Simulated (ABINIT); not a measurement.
# CsFeF3 (Pm-3m) in ABINIT: reference runs

How does CsFeF3 come out in PBE? The cell is run as given.

All numbers are computed with ABINIT 10.8.3 (patched build); they aren't measurements. Logs are shortened: lines on timing, memory, paths and dates and some standing lists are left out, and cuts for length are marked. The log counts tension as positive stress, the text compression.

## 1. The crystal as given

It takes space group Pm-3m (No. 221, cubic). Conventional cell: a = 4.312 Å, b = 4.312 Å, c = 4.312 Å, α = 90.00°, β = 90.00°, γ = 90.00°. Around Cs (site symmetry m-3m) lie 12 F at 3.05 Å. Fe (site symmetry m-3m) has 6 F at 2.16 Å as nearest neighbours. Around F (site symmetry 4/mmm) lie 2 Fe at 2.16 Å.

The cell comes from a database or a generator and needn't be the stable form of this composition.

## 2. Single point, PBE, collinear spin, ferromagnetic start

Input file run.abi:

```
pp_dirpath "./"
pseudos "Cs.GGA_PBE-JTH.xml, Fe.GGA_PBE-JTH.xml, F.GGA_PBE-JTH.xml"

structure "poscar:POSCAR"
natom 5

ecut 26.0
pawecutdg 48.0
pawxcdev 0

kptopt 1
ngkpt 6 6 6
nshiftk 1
shiftk 0.0 0.0 0.0

ixc 11

nband 29
occopt 3
tsmear 0.00183747

nsppol 2
spinat
     0.0000000000     0.0000000000     0.0000000000
     0.0000000000     0.0000000000     3.0000000000
     0.0000000000     0.0000000000     0.0000000000
     0.0000000000     0.0000000000     0.0000000000
     0.0000000000     0.0000000000     0.0000000000

nstep 100
tolvrs 1.0e-9

iomode 3
prtwf 0
prtden 0
prteig 0
prtebands 0
```

Input file POSCAR:

```
CsFeF3
1.0
    4.3117700000      0.0000000000      0.0000000000
    0.0000000000      4.3117700000      0.0000000000
    0.0000000000      0.0000000000      4.3117700000
Cs Fe F
1 1 3
Direct
    0.0000000000      0.0000000000      0.0000000000  Cs
    0.5000000000      0.5000000000      0.5000000000  Fe
    0.5000000000      0.0000000000      0.5000000000  F
    0.5000000000      0.5000000000      0.0000000000  F
    0.0000000000      0.5000000000      0.5000000000  F
```

Potentials or basis: JTH PAW PBE v2.0.

Run with:

```sh
> abinit run.abi > log 2>&1
```

run.abo:

```text
.Version 10.8.3 of ABINIT
 Symmetries : space group Pm -3 m (#221); Bravais cP (primitive cubic)
================================================================================
 Values of the parameters that define the memory need of the present run
     intxc =       0    ionmov =       0      iscf =      17    lmnmax =      18
     lnmax =       6     mgfft =      40  mpssoang =       3    mqgrid =    3001
     natom =       5  nloc_mem =       2    nspden =       2   nspinor =       1
    nsppol =       2      nsym =      48    n1xccc =       1    ntypat =       3
    occopt =       3   xclevel =       2
       mpw =        3451          nfft =       64000          nkpt =          20
 PAW method is used; the additional fine FFT grid is defined by:
   mgfftf=        54    nfftf =    157464
================================================================================
================================================================================

--------------------------------------------------------------------------------
------------- Echo of variables that govern the present computation ------------
--------------------------------------------------------------------------------
 -outvars: echo values of preprocessed input variables --------
            acell      1.0000000000E+00  1.0000000000E+00  1.0000000000E+00 Bohr
              amu      1.32905430E+02  5.58470000E+01  1.89984032E+01
             ecut      2.60000000E+01 Hartree
              ixc          11
         kptrlatt        6    0    0      0    6    0      0    0    6
          kptrlen      4.88883865E+01
            natom           5
            nband          29
            ngfft          40      40      40
          ngfftdg          54      54      54
             nkpt          20
           nspden           2
           nsppol           2
            nstep         100
             nsym          48
           ntypat           3
           occopt           3
        pawecutdg      4.80000000E+01 Hartree
         pawxcdev           0
           prtden           0
        prtebands           0
           prteig           0
            prtwf           0
            rprim      8.1480644179E+00  0.0000000000E+00  0.0000000000E+00
                       0.0000000000E+00  8.1480644179E+00  0.0000000000E+00
                       0.0000000000E+00  0.0000000000E+00  8.1480644179E+00
          spgroup         221
           spinat      0.0000000000E+00  0.0000000000E+00  0.0000000000E+00
                       0.0000000000E+00  0.0000000000E+00  3.0000000000E+00
                       0.0000000000E+00  0.0000000000E+00  0.0000000000E+00
                       0.0000000000E+00  0.0000000000E+00  0.0000000000E+00
                       0.0000000000E+00  0.0000000000E+00  0.0000000000E+00
           tolvrs      1.00000000E-09
           tsmear      1.83747000E-03 Hartree
            typat      1  2  3  3  3
           useylm           1
           xangst      0.0000000000E+00  0.0000000000E+00  0.0000000000E+00
                       2.1558850000E+00  2.1558850000E+00  2.1558850000E+00
                       2.1558850000E+00  0.0000000000E+00  2.1558850000E+00
                       2.1558850000E+00  2.1558850000E+00  0.0000000000E+00
                       0.0000000000E+00  2.1558850000E+00  2.1558850000E+00
            xcart      0.0000000000E+00  0.0000000000E+00  0.0000000000E+00
                       4.0740322090E+00  4.0740322090E+00  4.0740322090E+00
                       4.0740322090E+00  0.0000000000E+00  4.0740322090E+00
                       4.0740322090E+00  4.0740322090E+00  0.0000000000E+00
                       0.0000000000E+00  4.0740322090E+00  4.0740322090E+00
             xred      0.0000000000E+00  0.0000000000E+00  0.0000000000E+00
                       5.0000000000E-01  5.0000000000E-01  5.0000000000E-01
                       5.0000000000E-01  0.0000000000E+00  5.0000000000E-01
                       5.0000000000E-01  5.0000000000E-01  0.0000000000E+00
                       0.0000000000E+00  5.0000000000E-01  5.0000000000E-01
            znucl       55.00000   26.00000    9.00000

================================================================================

 chkinp: Checking input parameters for consistency.

================================================================================
== DATASET  1 ==================================================================

--- !DatasetInfo
iteration_state: {dtset: 1, }
dimensions: {natom: 5, nkpt: 20, mband: 29, nsppol: 2, nspinor: 1, nspden: 2, mpw: 3451, }
cutoff_energies: {ecut:  26.0, pawecutdg:  48.0, }
electrons: {nelect:   4.60000000E+01, charge:   0.00000000E+00, occopt:   3.00000000E+00, tsmear:   1.83747000E-03, }
[... 157 lines left out ...]
    4       0.000000000000      0.000000000000      0.000000000000
    5       0.000000000000      0.000000000000      0.000000000000

 cartesian coordinates (angstrom) at end:
    1      0.00000000000000     0.00000000000000     0.00000000000000
    2      2.15588500000000     2.15588500000000     2.15588500000000
    3      2.15588500000000     0.00000000000000     2.15588500000000
    4      2.15588500000000     2.15588500000000     0.00000000000000
    5      0.00000000000000     2.15588500000000     2.15588500000000

 cartesian forces (hartree/bohr) at end:
    1     -0.00000000000000    -0.00000000000000    -0.00000000000000
    2     -0.00000000000000    -0.00000000000000    -0.00000000000000
    3     -0.00000000000000    -0.00000000000000    -0.00000000000000
    4     -0.00000000000000    -0.00000000000000    -0.00000000000000
    5     -0.00000000000000    -0.00000000000000    -0.00000000000000
 frms,max,avg= 0.0000000E+00 0.0000000E+00   0.000E+00  0.000E+00  0.000E+00 h/b

 cartesian forces (eV/Angstrom) at end:
    1     -0.00000000000000    -0.00000000000000    -0.00000000000000
    2     -0.00000000000000    -0.00000000000000    -0.00000000000000
    3     -0.00000000000000    -0.00000000000000    -0.00000000000000
    4     -0.00000000000000    -0.00000000000000    -0.00000000000000
    5     -0.00000000000000    -0.00000000000000    -0.00000000000000
 frms,max,avg= 0.0000000E+00 0.0000000E+00   0.000E+00  0.000E+00  0.000E+00 e/A
 length scales=  1.000000000000  1.000000000000  1.000000000000 bohr
              =  0.529177210544  0.529177210544  0.529177210544 angstroms
 Fermi (or HOMO) energy (hartree) =   0.12375   Average Vxc (hartree)=  -0.36017
 Magnetization (Bohr magneton)=  4.00000000E+00
 Total spin up =  2.50000000E+01   Total spin down =  2.10000000E+01
 Eigenvalues (hartree) for nkpt=  20  k points, SPIN UP:
 kpt#   1, nband= 29, wtk=  0.00463, kpt=  0.0000  0.0000  0.0000 (reduced coord)
  -3.18403   -1.93661   -1.93661   -1.93661   -0.76757   -0.75013   -0.75013   -0.64565
  -0.18267   -0.18267   -0.18267   -0.10008   -0.10008   -0.10008   -0.05943   -0.05943
  -0.05943   -0.03883   -0.03883   -0.03883   -0.00529   -0.00529   -0.00529   -0.00217
  -0.00217    0.17929    0.28875    0.28875    0.40136
      occupation numbers for kpt#   1
   1.00000    1.00000    1.00000    1.00000    1.00000    1.00000    1.00000    1.00000
   1.00000    1.00000    1.00000    1.00000    1.00000    1.00000    1.00000    1.00000
   1.00000    1.00000    1.00000    1.00000    1.00000    1.00000    1.00000    1.00000
   1.00000    0.00000    0.00000    0.00000    0.00000
 prteigrs : prtvol=0 or 1, do not print more k-points.

 Eigenvalues (hartree) for nkpt=  20  k points, SPIN DOWN:
 kpt#   1, nband= 29, wtk=  0.00463, kpt=  0.0000  0.0000  0.0000 (reduced coord)
  -3.03036   -1.78644   -1.78644   -1.78644   -0.76229   -0.74458   -0.74458   -0.64543
  -0.18141   -0.18141   -0.18141   -0.09273   -0.09273   -0.09273   -0.05526   -0.05526
  -0.05526   -0.03469   -0.03469   -0.03469    0.11307    0.11307    0.11307    0.14982
   0.14982    0.20419    0.28964    0.28964    0.40611
      occupation numbers for kpt#   1
   1.00000    1.00000    1.00000    1.00000    1.00000    1.00000    1.00000    1.00000
   1.00000    1.00000    1.00000    1.00000    1.00000    1.00000    1.00000    1.00000
   1.00000    1.00000    1.00000    1.00000    0.99702    0.99702    0.99702    0.00000
   0.00000    0.00000    0.00000    0.00000    0.00000
 prteigrs : prtvol=0 or 1, do not print more k-points.

--- !EnergyTerms
iteration_state     : {dtset: 1, }
comment             : Components of total free energy in Hartree
kinetic             :  4.61436341558572E+01
hartree             :  7.17641382810300E+01
xc                  : -2.57860044407733E+01
Ewald energy        : -1.26418399014307E+02
psp_core            :  8.58612083293093E+00
local_psp           : -1.91309779517845E+02
PAW spherical_terms : -1.20370341015349E+00
internal            : -2.18223993113260E+02
'-kT*entropy'       : -1.58564081256771E-03
total_energy        : -2.18225578754073E+02
total_energy_eV     : -5.93822051222981E+03
...

--- !EnergyTermsDC
iteration_state     : {dtset: 1, }
comment             : '"Double-counting" decomposition of free energy'
band_energy         : -2.54567144806379E+01
Ewald energy        : -1.26418399014307E+02
psp_core            :  8.58612083293093E+00
xc_dc               : -7.49611455783255E+01
PAW spherical_terms :  2.61434313229891E-02
internal            : -2.18223994809016E+02
'-kT*entropy'       : -1.58564081256771E-03
total_energy_dc     : -2.18225580449829E+02
total_energy_dc_eV  : -5.93822055837369E+03
...

--- !EnergyTermsWithPAWCore
iteration_state     : {dtset: 1, }
comment             : 'Components of total free energy, including PAW core contributions'
Total energy        : -9.35958303909623E+03
Total energy DC     : -9.35958304079199E+03
Total energy (eV)   : -2.54687229178180E+05
Total energy DC (eV): -2.54687229224324E+05
...

 Cartesian components of stress tensor (hartree/bohr^3)
  sigma(1 1)=  2.05634462E-05  sigma(3 2)=  0.00000000E+00
  sigma(2 2)=  2.05634462E-05  sigma(3 1)=  0.00000000E+00
  sigma(3 3)=  2.05634462E-05  sigma(2 1)=  0.00000000E+00

-Cartesian components of stress tensor (GPa)         [Pressure= -6.0500E-01 GPa]
- sigma(1 1)=  6.04997475E-01  sigma(3 2)=  0.00000000E+00
- sigma(2 2)=  6.04997475E-01  sigma(3 1)=  0.00000000E+00
- sigma(3 3)=  6.04997475E-01  sigma(2 1)=  0.00000000E+00

== END DATASET(S) ==============================================================
================================================================================

 -outvars: echo values of variables after computation  --------
            acell      1.0000000000E+00  1.0000000000E+00  1.0000000000E+00 Bohr
           etotal     -2.1822558045E+02
            fcart     -0.0000000000E+00 -0.0000000000E+00 -0.0000000000E+00
                      -0.0000000000E+00 -0.0000000000E+00 -0.0000000000E+00
                      -0.0000000000E+00 -0.0000000000E+00 -0.0000000000E+00
                      -0.0000000000E+00 -0.0000000000E+00 -0.0000000000E+00
                      -0.0000000000E+00 -0.0000000000E+00 -0.0000000000E+00
            rprim      8.1480644179E+00  0.0000000000E+00  0.0000000000E+00
                       0.0000000000E+00  8.1480644179E+00  0.0000000000E+00
                       0.0000000000E+00  0.0000000000E+00  8.1480644179E+00
           strten      2.0563446208E-05  2.0563446208E-05  2.0563446208E-05
                       0.0000000000E+00  0.0000000000E+00  0.0000000000E+00
           xangst      0.0000000000E+00  0.0000000000E+00  0.0000000000E+00
                       2.1558850000E+00  2.1558850000E+00  2.1558850000E+00
                       2.1558850000E+00  0.0000000000E+00  2.1558850000E+00
                       2.1558850000E+00  2.1558850000E+00  0.0000000000E+00
                       0.0000000000E+00  2.1558850000E+00  2.1558850000E+00
             xred      0.0000000000E+00  0.0000000000E+00  0.0000000000E+00
                       5.0000000000E-01  5.0000000000E-01  5.0000000000E-01
                       5.0000000000E-01  0.0000000000E+00  5.0000000000E-01
                       5.0000000000E-01  5.0000000000E-01  0.0000000000E+00
                       0.0000000000E+00  5.0000000000E-01  5.0000000000E-01
 Calculation completed.
```

Run time: 3.8 min. Hardware: 1 thread of Arm Neoverse V2, shared host; peak memory 0.26 GiB.

What came out:

* Free energy: -5938.2206 eV
* Pressure: -0.6 GPa
* Band gap on the k mesh: none (metal or under the smearing width)
* Net moment: 4.00 μB per cell
* Site moments: Cs -0.00; Fe +3.63; F +0.07 μB
* Valence electrons inside the program's atomic spheres: Cs 5.40; Fe 14.00; F 5.67

Caveat: a cell with one magnetic atom can't hold antiferromagnetic order, which such compounds often take; semilocal functionals often make such compounds metallic where correlation or magnetic order opens a gap, which also shifts bond lengths.

[end of part 1 of 2]
